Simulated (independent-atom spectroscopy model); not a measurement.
## NaCaAlPHO₅F₂: X-ray fluorescence

Material: NaCaAlPHO₅F₂, density 2.961 g/cm³ (from a DFT-relaxed cell). Calculated with the Sherman equation for a thick sample under monochromatic light: primary fluorescence only, ideal detector. Only a fixed set of main lines is modelled (Kα, Kβ; from Sc Lℓ, Lη, Lα, Lβ1-4,6,15, Lγ1-3; from Gd Mα and Mβ, which are rough), and Siegbahn partners within 80 eV are merged at their weighted mean. Lines under 1 keV or 0.3 % are left out.

Conditions: 12 keV photons, incidence 45°, take-off 45° from the surface.

```
energy (keV)  assignment  relative intensity  depth (μm)
       1.487    Al Kα1,2                0.79         1.5
       2.010     P Kα1,2                 3.8         2.5
       3.690    Ca Kα1,2               100.0         8.9
       4.013    Ca Kβ1,3                15.6          11
```

The depth is the 1/e sampling depth of each line in this geometry.

Q: How do the shares of the listed intensity compare with the atomic fractions?

A: Ca: 96.2 % of the intensity, 8.3 % of the atoms; P: 3.2 % of the intensity, 8.3 % of the atoms; Al: 0.7 % of the intensity, 8.3 % of the atoms. Excitation, fluorescence yield and absorption in the matrix differ from line to line. No peak is listed for Na, H, O, F (not excited, outside the range or under the cut).
